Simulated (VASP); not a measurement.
# MgTe (P6_3mc) in VASP: settings compared

One crystal, MgTe, is run at these levels: r2SCAN, SCAN0; tasks: band structure.

All numbers are computed with VASP 6.6.1; they aren't measurements. Logs are shortened: lines on timing, memory, paths and dates and some standing lists are left out, and cuts for length are marked.

## 1. The crystal as given

The structure is hexagonal, space group P6_3mc (No. 186). The conventional cell has a = 4.520 Å, b = 4.520 Å, c = 7.330 Å, α = 90.00°, β = 90.00°, γ = 120.00°. Te (site symmetry 3m) has 4 Mg at 2.74 to 2.82 Å as nearest neighbours. Mg (site symmetry 3m) has 4 Te at 2.74 to 2.82 Å as nearest neighbours.

## 2. Band structure, r2SCAN

File INCAR:

```
  ALGO = Normal
  EDIFF = 1E-6
  ENCUT = 520
  ISIF = 2
  ISMEAR = -1
  LASPH = T
  LCHARG = F
  LMIXTAU = T
  LREAL = F
  LWAVE = F
  METAGGA = R2SCAN
  NBANDS = 16
  NELM = 60
  PREC = Accurate
  SIGMA = 0.05
```

File KPOINTS:

```
k-points
0
Gamma
  7 7 4
```

File POSCAR:

```
MgTe
1.0
    4.5200000000      0.0000000000      0.0000000000
   -2.2600000000      3.9144348251      0.0000000000
    0.0000000000      0.0000000000      7.3300000000
Te Mg
2 2
Direct
    0.6666666667      0.3333333333      0.8850000000
    0.3333333333      0.6666666667      0.3850000000
    0.6666666667      0.3333333333      0.5000000000
    0.3333333333      0.6666666667      0.0000000000
```

File KPOINTS_OPT:

```
path GMKGALHA,LM,KH
10
line-mode
reciprocal
 0.0000000000  0.0000000000  0.0000000000  G
 0.5000000000  0.0000000000  0.0000000000  M

 0.5000000000  0.0000000000  0.0000000000  M
 0.3333333333  0.3333333333  0.0000000000  K

 0.3333333333  0.3333333333  0.0000000000  K
 0.0000000000  0.0000000000  0.0000000000  G

 0.0000000000  0.0000000000  0.0000000000  G
 0.0000000000  0.0000000000  0.5000000000  A

 0.0000000000  0.0000000000  0.5000000000  A
 0.5000000000  0.0000000000  0.5000000000  L

 0.5000000000  0.0000000000  0.5000000000  L
 0.3333333333  0.3333333333  0.5000000000  H

 0.3333333333  0.3333333333  0.5000000000  H
 0.0000000000  0.0000000000  0.5000000000  A

 0.5000000000  0.0000000000  0.5000000000  L
 0.5000000000  0.0000000000  0.0000000000  M

 0.3333333333  0.3333333333  0.0000000000  K
 0.3333333333  0.3333333333  0.5000000000  H
```

Potentials or basis: VASP PAW PBE potentials, release 64 (Te, Mg).

The run is started by

```sh
$ cat potpaw_PBE.64/Te/POTCAR potpaw_PBE.64/Mg/POTCAR > POTCAR
$ mpirun -np 1 vasp_std > vasp.out
```

OUTCAR:

```text
EDIFF = 1E-6
   ENCUT = 520
   ISIF = 2
   ISMEAR = -1
   LASPH = T
   LREAL = F
   METAGGA = R2SCAN
   NELM = 60
   PREC = Accurate

 ion  position               nearest neighbor table
   1  0.667  0.333  0.885-   4 2.74   4 2.74   4 2.74   3 2.82
   2  0.333  0.667  0.385-   3 2.74   3 2.74   3 2.74   4 2.82
   3  0.667  0.333  0.500-   2 2.74   2 2.74   2 2.74   1 2.82
   4  0.333  0.667  0.000-   1 2.74   1 2.74   1 2.74   2 2.82

  LATTYP: Found a hexagonal cell.
 ALAT       =     4.5200000000
 C/A-ratio  =     1.6216814159

  Lattice vectors:

 A1 = (   4.5200000000,   0.0000000000,   0.0000000000)
 A2 = (  -2.2600000000,   3.9144348251,   0.0000000000)
 A3 = (   0.0000000000,   0.0000000000,   7.3300000000)

Analysis of symmetry for initial positions (statically):
=====================================================================
 Subroutine PRICEL returns:
 Original cell was already a primitive cell.

 Routine SETGRP: Setting up the symmetry group for a
 hexagonal supercell.

 Subroutine GETGRP returns: Found 12 space group operations
 (whereof  6 operations were pure point group operations)
 out of a pool of 24 trial point group operations.

The static configuration has the point symmetry C_3v.
 The point group associated with its full space group is C_6v.

Analysis of symmetry for dynamics (positions and initial velocities):
=====================================================================
 Subroutine PRICEL returns:
 Original cell was already a primitive cell.

 Routine SETGRP: Setting up the symmetry group for a
 hexagonal supercell.

 Subroutine GETGRP returns: Found 12 space group operations
 (whereof  6 operations were pure point group operations)
 out of a pool of 24 trial point group operations.

The dynamic configuration has the point symmetry C_3v.
 The point group associated with its full space group is C_6v.

 Subroutine INISYM returns: Found 12 space group operations
 (whereof  6 operations are pure point group operations),
 and found     1 'primitive' translations

----------------------------------------------------------------------------------------

                                     Primitive cell

  volume of cell :     129.6915

  direct lattice vectors                    reciprocal lattice vectors
     4.520000000  0.000000000  0.000000000     0.221238938  0.127732360  0.000000000
    -2.260000000  3.914434825  0.000000000     0.000000000  0.255464721  0.000000000
     0.000000000  0.000000000  7.330000000     0.000000000  0.000000000  0.136425648

  length of vectors
     4.520000000  4.520000000  7.330000000     0.255464721  0.255464721  0.136425648

  position of ions in fractional coordinates (direct lattice)
     0.666666667  0.333333333  0.885000000
     0.333333333  0.666666667  0.385000000
     0.666666667  0.333333333  0.500000000
     0.333333333  0.666666667  0.000000000

  ion indices of the primitive-cell ions
   primitive index   ion index
                 1           1
                 2           2
                 3           3
                 4           4

----------------------------------------------------------------------------------------

 KPOINTS: k-points

Automatic generation of k-mesh.
 Grid dimensions read from file:
 generate k-points for:    7    7    4

 Generating k-lattice:

  Cartesian coordinates                     Fractional coordinates (reciprocal lattice)
     0.031605563  0.018247480  0.000000000     0.142857143  0.000000000  0.000000000
     0.000000000  0.036494960  0.000000000     0.000000000  0.142857143  0.000000000
     0.000000000  0.000000000  0.034106412     0.000000000  0.000000000  0.250000000

  Length of vectors
     0.036494960  0.036494960  0.034106412

  Shift w.r.t. Gamma in fractional coordinates (k-lattice)
     0.000000000  0.000000000  0.000000000

 Subroutine IBZKPT returns following result:
 ===========================================

 Found     24 irreducible k-points:

 Following reciprocal coordinates:
            Coordinates               Weight
  0.000000  0.000000  0.000000      1.000000
  0.142857  0.000000  0.000000      6.000000
  0.285714  0.000000  0.000000      6.000000
  0.428571  0.000000  0.000000      6.000000
  0.142857  0.142857  0.000000      6.000000
  0.285714  0.142857  0.000000     12.000000
[... 16 lines left out ...]
  0.428571  0.142857  0.500000      6.000000
  0.285714  0.285714  0.500000      6.000000
   k-points           NKPTS =     24   k-points in BZ     NKDIM =     24   number of bands    NBANDS=     16
   number of dos      NEDOS =    301   number of ions     NIONS =      4
   total plane-waves  NPLWV =  72576
   dimension x,y,z NGX =    36 NGY =   36 NGZ =   56
   dimension x,y,z NGXF=    72 NGYF=   72 NGZF=  112
   ions per type =               2   2
   NGX,Y,Z   is equivalent  to a cutoff of  13.24, 13.24, 12.70 a.u.
   NGXF,Y,Z  is equivalent  to a cutoff of  26.48, 26.48, 25.40 a.u.
 SYSTEM =  unknown system
   PREC   = accura    normal or accurate (medium, high low for compatibility)
   ISTART =      0    job   : 0-new  1-cont  2-samecut
   ICHARG =      2    charge: 1-file 2-atom 10-const
   ISPIN  =      1    spin polarized calculation?
   LNONCOLLINEAR =      F non collinear calculations
   LSORBIT =      F    spin-orbit coupling
   LASPH  =      T    aspherical Exc in radial PAW
   ENCUT  =  520.0 eV  38.22 Ry    6.18 a.u.   8.40  8.40 13.63*2*pi/ulx,y,z
   NELM   =     60;   NELMIN=  2; NELMDL= -5     # of ELM steps
   EDIFF  = 0.1E-05   stopping-criterion for ELM
   LREAL  =      F    real-space projection
   EDIFFG = 0.1E-04   stopping-criterion for IOM
   NSW    =      0    number of steps for IOM
   IBRION =     -1    ionic relax: 0-MD 1-quasi-New 2-CG
   NFREE  =      0    steps in history (QN), initial steepest desc. (CG)
   ISIF   =      2    stress and relaxation
   ISYM   =      2    0-nonsym 1-usesym 2-fastsym
   POTIM  = 0.5000    time-step for ionic-motion
   TEBEG  =    0.0;   TEEND  =   0.0 temperature during run
   PSTRESS=    0.0 pullay stress
   NELECT =      16.0000    total number of electrons
   NUPDOWN=      -1.0000    fix difference up-down
   EMIN   =  10.00;   EMAX   =-10.00  energy-range for DOS
   EFERMI =   0.00;   METHOD = LEGACY
   ISMEAR =    -1;   SIGMA  =   0.05  broadening in eV -4-tet -1-fermi 0-gaus
   EFERMI_NEDOS =   21; number of points for ismear=-14 and -15
   IALGO  =     38    algorithm
   IMIX   =      4    mixing-type and parameters
     AMIX     =   0.40;   BMIX     =  1.00
     AMIX_MAG =   1.60;   BMIX_MAG =  1.00
  volume/ion in A,a.u.               =      32.42       218.80
  Fermi-wavevector in a.u.,A,eV,Ry     =   0.814975  1.540080  9.036777  0.664184
  Thomas-Fermi vector in A             =   1.924979
   LORBIT       =      0    0 simple, 1 ext, 2 COOP (PROOUT), +10 PAW based schemes
   METAGGA = R2SCAN    functional components
   LHFCALC =     F    Hartree Fock is set to
   AEXX    =    0.0000 exact exchange contribution
   IVDW    =     0    specifies the selected vdW correction
   LEPSILON=     F    determine dielectric tensor
   LRPA    =     F    only Hartree local field effects (RPA)
 non-spin polarized calculation
  energy-cutoff  :      520.00
  volume of cell :      129.69
 maximum number of plane-waves:      3532
 NGX is ok and might be reduce to    36
   NGX = 17   NGY = 17   NGZ = 27

 number of electron      16.0000000 magnetization

 Free energy of the ion-electron system (eV)
  ---------------------------------------------------
  ext. energy  EPLUGINS =         0.00000000
  ---------------------------------------------------
  free energy    TOTEN  =       -63.32125743 eV

  energy without entropy =      -63.32125743  energy(sigma->0) =      -63.32125743

 E-fermi :   3.0335     XC(G=0):  -8.3368

 val. band max:        2.0457024877   @ k =   0.0000   0.0000   0.0000
 cond. band min:       5.3031251272   @ k =   0.0000   0.0000   0.0000
 fundamental gap:      3.2574226395
 Fermi energy:         3.0334598153

 k-point     1 :       0.0000    0.0000    0.0000
  band No.  band energies     occupation
      1      -8.7362      2.00000
      2      -8.0414      2.00000
      3      -1.4079      2.00000
      4       1.3753      2.00000
      5       1.3753      2.00000
      6       1.8877      2.00000
[... 8 lines left out ...]
     15       8.7519      0.00000
     16       9.7756      0.00000

 k-point     2 :       0.1429    0.0000    0.0000
  band No.  band energies     occupation
      1      -8.6377      2.00000
      2      -7.9861      2.00000
      3      -1.2679      2.00000
      4       0.6888      2.00000
      5       1.1709      2.00000
      6       1.1854      2.00000
[... 8 lines left out ...]
     15       8.8729      0.00000
     16       9.2271      0.00000

 k-point     3 :       0.2857    0.0000    0.0000
  band No.  band energies     occupation
      1      -8.3832      2.00000
      2      -7.8700      2.00000
      3      -0.9459      2.00000
      4      -0.3391      2.00000
      5       0.0588      2.00000
      6       0.8449      2.00000
[... 8 lines left out ...]
     15       9.5149      0.00000
     16       9.9863      0.00000

 k-point     4 :       0.4286    0.0000    0.0000
  band No.  band energies     occupation
      1      -8.1133      2.00000
      2      -7.8133      2.00000
      3      -1.2185      2.00000
      4      -0.7074      2.00000
      5      -0.1820      2.00000
      6       0.6205      2.00000
[... 8 lines left out ...]
     15       9.8823      0.00000
     16      10.9866      0.00000
[... 324 lines left out ...]
 k-point    22 :       0.2857    0.1429    0.5000
  band No.  band energies     occupation
      1      -8.0068      2.00000
      2      -8.0068      2.00000
      3      -1.0358      2.00000
      4      -1.0358      2.00000
      5       0.5948      2.00000
      6       0.5948      2.00000
[... 8 lines left out ...]
     15       9.6341      0.00000
     16       9.6341      0.00000

 k-point    23 :       0.4286    0.1429    0.5000
  band No.  band energies     occupation
      1      -7.9137      2.00000
      2      -7.9137      2.00000
      3      -1.3022      2.00000
      4      -1.3022      2.00000
      5       0.4313      2.00000
      6       0.4313      2.00000
[... 8 lines left out ...]
     15      11.0924      0.00000
     16      11.0924      0.00000

 k-point    24 :       0.2857    0.2857    0.5000
  band No.  band energies     occupation
      1      -7.8920      2.00000
      2      -7.8920      2.00000
      3      -1.1491      2.00000
      4      -1.1491      2.00000
      5      -0.0164      2.00000
      6      -0.0164      2.00000
[... 8 lines left out ...]
     15       9.4873      0.00000
     16       9.4873      0.00000

------------------------ aborting loop because EDIFF is reached ----------------------------------------

  FORCE on cell =-STRESS in cart. coord.  units (eV):
  Direction    XX          YY          ZZ          XY          YZ          ZX
  --------------------------------------------------------------------------------------
  -------------------------------------------------------------------------------------
  Total        1.6914859      1.6914859      0.6452041      0.0000000      0.0000000      0.0000000
  in kB       20.8962086     20.8962086      7.9706957      0.0000000      0.0000000      0.0000000
  external PRESSURE =      16.5877043 kB  Pullay stress =       0.0000000 kB

 VOLUME and BASIS-vectors are now :
 -----------------------------------------------------------------------------
  energy-cutoff  :      520.00
  volume of cell :      129.69
      direct lattice vectors                 reciprocal lattice vectors
     4.520000000  0.000000000  0.000000000     0.221238938  0.127732360  0.000000000
    -2.260000000  3.914434825  0.000000000     0.000000000  0.255464721  0.000000000
     0.000000000  0.000000000  7.330000000     0.000000000  0.000000000  0.136425648

 POSITION                                       TOTAL-FORCE (eV/Angst)
 -----------------------------------------------------------------------------------
      2.26000      1.30481      6.48705         0.000000      0.000000     -0.242183
     -0.00000      2.60962      2.82205        -0.000000      0.000000     -0.242183
      2.26000      1.30481      3.66500         0.000000     -0.000000      0.242183
     -0.00000      2.60962      0.00000        -0.000000      0.000000      0.242183
 -----------------------------------------------------------------------------------
    total drift:                               -0.000000     -0.000000      0.004331

  FREE ENERGIE OF THE ION-ELECTRON SYSTEM (eV)
  ---------------------------------------------------
  free  energy   TOTEN  =       -63.3212574319 eV

  energy  without entropy=      -63.3212574318  energy(sigma->0) =      -63.32125743
```

It took 6 min on 1 thread of Intel Xeon Platinum 8488C (Sapphire Rapids), shared host; peak memory 0.33 GiB.

What came out:

| Property | Result |
| --- | --- |
| Free energy | -63.3213 eV |
| Pressure | 1.7 GPa |
| Largest force | 0.242 eV/Å |
| Band gap on the k mesh | 3.26 eV, direct |
| Band gap along the path | 3.26 eV, direct |

Forces on the atoms (eV/Å):
```
Te   0.000  0.000 -0.242
Te   0.000  0.000 -0.242
Mg   0.000  0.000  0.242
Mg   0.000  0.000  0.242
```

Levels at the corners of the path, in eV from the valence-band top:
```csv
point,band 4,band 5,band 6,band 7,band 8,band 9,band 10,band 11,band 12,band 13
Γ,-0.67,-0.67,-0.16,-0.16,0.00,3.26,3.51,5.71,5.71,6.14
M,-2.85,-2.12,-1.46,-1.09,-0.62,3.47,4.33,4.73,5.98,7.26
M,-2.85,-2.12,-1.46,-1.09,-0.62,3.47,4.33,4.73,5.98,7.26
K,-2.75,-2.66,-1.62,-1.53,-1.53,3.81,6.43,6.43,6.50,6.83
K,-2.75,-2.66,-1.62,-1.53,-1.53,3.81,6.43,6.43,6.50,6.83
Γ,-0.67,-0.67,-0.16,-0.16,0.00,3.26,3.51,5.71,5.71,6.14
Γ,-0.67,-0.67,-0.16,-0.16,0.00,3.26,3.51,5.71,5.71,6.14
A,-2.08,-0.43,-0.43,-0.43,-0.43,4.08,4.08,5.95,5.95,5.95
A,-2.08,-0.43,-0.43,-0.43,-0.43,4.08,4.08,5.95,5.95,5.95
L,-3.43,-1.09,-1.09,-0.99,-0.99,3.65,3.65,4.64,4.64,7.68
L,-3.43,-1.09,-1.09,-0.99,-0.99,3.65,3.65,4.64,4.64,7.68
H,-3.18,-2.21,-2.21,-0.71,-0.71,4.40,4.40,5.51,5.51,7.25
H,-3.18,-2.21,-2.21,-0.71,-0.71,4.40,4.40,5.51,5.51,7.25
A,-2.08,-0.43,-0.43,-0.43,-0.43,4.08,4.08,5.95,5.95,5.95
L,-3.43,-1.09,-1.09,-0.99,-0.99,3.65,3.65,4.64,4.64,7.68
M,-2.85,-2.12,-1.46,-1.09,-0.62,3.47,4.33,4.73,5.98,7.26
K,-2.75,-2.66,-1.62,-1.53,-1.53,3.81,6.43,6.43,6.50,6.83
H,-3.18,-2.21,-2.21,-0.71,-0.71,4.40,4.40,5.51,5.51,7.25
```

Caveat: the PAW data sets were made with another functional, which shifts forces and pressure a little; spin-orbit coupling is left out, which moves the levels of the heavy elements. r2SCAN opens gaps a little over a GGA but as a rule still falls short of measured ones.

## 3. Band structure, SCAN0

POSCAR is that of step 2.

File INCAR.step1:

```
SYSTEM = MgTe
ALGO = Normal
EDIFF = 1E-5
ENCUT = 520
GGA = PE
ISIF = 2
ISMEAR = -1
LASPH = .True.
LCHARG = .False.
LREAL = .False.
LWAVE = .True.
NELM = 60
PREC = Accurate
SIGMA = 0.05
```

File INCAR.step2:

```
SYSTEM = MgTe
AEXX = 0.25
ALGO = Normal
EDIFF = 1E-6
ENCUT = 520
HFRCUT = -1
ISIF = 2
ISMEAR = -1
ISTART = 1
LASPH = .True.
LCHARG = .False.
LHFCALC = .True.
LMIXTAU = .True.
LREAL = .False.
LWAVE = .False.
METAGGA = SCAN
NELM = 60
PREC = Accurate
PRECFOCK = Normal
SIGMA = 0.05
```

File KPOINTS:

```
k-points
0
Gamma
  4 4 2
  0 0 0
```

KPOINTS_OPT: that of step 2 with these lines changed.

```diff
@@ -1,3 +1,3 @@
 path GMKGALHA,LM,KH
-10
+8
 line-mode
```

Potentials or basis: VASP PAW PBE potentials, release 64 (Te, Mg).

The run is started by

```sh
$ cat potpaw_PBE.64/Te/POTCAR potpaw_PBE.64/Mg/POTCAR > POTCAR
$ cp INCAR.step1 INCAR
$ mpirun -np 1 vasp_std > vasp.out
$ cp INCAR.step2 INCAR
$ mpirun -np 1 vasp_std > vasp.out
```

Run time: 42 min. Hardware: 1 thread of Intel Xeon Platinum 8375C at 2.90GHz (Ice Lake), shared host; peak memory 0.33 GiB.

The run converged. Its results:

```yaml
Free_energy: -72.7023 eV
Pressure: 0.9 GPa
Largest_force: 0.237 eV/Å
Band_gap_on_the_k_mesh: 4.31 eV, direct
Band_gap_along_the_path: 4.31 eV, direct
```

Forces in eV/Å, atoms in the order of the input:
```
Te   0.000  0.000 -0.237
Te   0.000  0.000 -0.237
Mg   0.000  0.000  0.237
Mg   0.000  0.000  0.237
```

Stress tensor (GPa, compression positive):
```
 1.43  0.00  0.00
 0.00  1.43  0.00
 0.00  0.00 -0.08
```

Levels at the corners of the path, in eV from the valence-band top:
| point | band 5 | band 6 | band 7 | band 8 | band 9 | band 10 | band 11 | band 12 |
| --- | --- | --- | --- | --- | --- | --- | --- | --- |
| Γ | -0.73 | -0.16 | -0.16 | 0.00 | 4.31 | 4.72 | 7.12 | 7.13 |
| M | -2.30 | -1.59 | -1.17 | -0.68 | 4.72 | 5.60 | 6.02 | 7.40 |
| M | -2.30 | -1.59 | -1.17 | -0.68 | 4.72 | 5.60 | 6.02 | 7.40 |
| K | -2.90 | -1.76 | -1.66 | -1.66 | 5.06 | 7.86 | 7.91 | 8.11 |
| K | -2.90 | -1.76 | -1.66 | -1.66 | 5.06 | 7.85 | 7.91 | 7.97 |
| Γ | -0.73 | -0.16 | -0.16 | 0.00 | 4.31 | 4.72 | 7.12 | 7.13 |
| Γ | -0.73 | -0.16 | -0.16 | 0.00 | 4.31 | 4.72 | 7.12 | 7.14 |
| A | -0.46 | -0.46 | -0.46 | -0.46 | 5.29 | 5.29 | 7.38 | 7.38 |
| A | -0.46 | -0.46 | -0.46 | -0.46 | 5.29 | 5.29 | 7.38 | 7.38 |
| L | -1.18 | -1.18 | -1.07 | -1.07 | 4.87 | 4.87 | 5.99 | 5.99 |
| L | -1.18 | -1.18 | -1.07 | -1.07 | 4.87 | 4.87 | 5.99 | 5.99 |
| H | -2.41 | -2.41 | -0.77 | -0.77 | 5.69 | 5.69 | 6.84 | 6.84 |
| H | -2.41 | -2.41 | -0.77 | -0.77 | 5.69 | 5.69 | 6.84 | 6.84 |
| A | -0.46 | -0.46 | -0.46 | -0.46 | 5.29 | 5.29 | 7.38 | 7.38 |
| L | -1.18 | -1.18 | -1.07 | -1.07 | 4.87 | 4.87 | 5.99 | 5.99 |
| M | -2.30 | -1.59 | -1.17 | -0.68 | 4.72 | 5.60 | 6.02 | 7.40 |
| K | -2.90 | -1.76 | -1.66 | -1.66 | 5.06 | 7.86 | 7.91 | 8.15 |
| H | -2.41 | -2.41 | -0.77 | -0.77 | 5.69 | 5.69 | 6.84 | 6.84 |

Caveat: the k mesh is coarse (spacing up to 0.43 Å⁻¹), so the values aren't converged, least of all with exact exchange; the PAW data sets were made with another functional, which shifts forces and pressure a little; spin-orbit coupling is left out, which moves the levels of the heavy elements.
